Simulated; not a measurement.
TiCd, DFT, PBEsol, all-electron PAW with datasets made for the crystal, scalar-relativistic, run on 1 thread of Arm Neoverse V1 on a shared host.

The geometry is COD entry 1525204, unchecked; take it as a test cell. The listed cell was then made from it by scaling, straining or moving an atom.

Command: `dft run input.yaml --threads 1 --pin off --max-ram 4096MiB --backend cpu --events-out ev --progress --plain --runs-dir out`

```yaml
crystal:
  lattice:
    - [2.904, 0.02904, 0.02904]
    - [0.02904, 2.904, 0.02904]
    - [0.08954, 0.08954, 8.954]
  atoms:
    - { symbol: Ti, position: [0.0, 0.5, 0.608] }
    - { symbol: Ti, position: [0.5, 0.0, 0.392] }
    - { symbol: Cd, position: [0.0, 0.5, 0.13] }
    - { symbol: Cd, position: [0.5, 0.0, 0.87] }
kpoints:
  mp_grid: { grid: [11, 11, 4] }
scf:
  occupations: { method: fermi_dirac, width: 0.08 }
hamiltonian:
  xc: pbesol
  pseudopotentials: { kind: all_electron, datasets: crystal }
output:
  forces: true
  stress: true
  eigenvalues: true
  efg: { contact_densities: true }
```

Q: How large is the problem that the program sets up?

A: 138 irreducible k-points, 719 plane waves at Γ, 25 bands.

Q: Estimate the wall time and the peak memory.

A: 37 s of wall time for 10 SCF iterations, with a peak of 0.92 GiB. Times on shared machines scatter by tens of per cent.

Q: And the same cell and mesh by PAW (frozen-core files), asked for forces, stress, eigenvalues, efg, write_density, write_potential, elf, on the same hardware?

A: 24 s, peak memory 0.57 GiB.
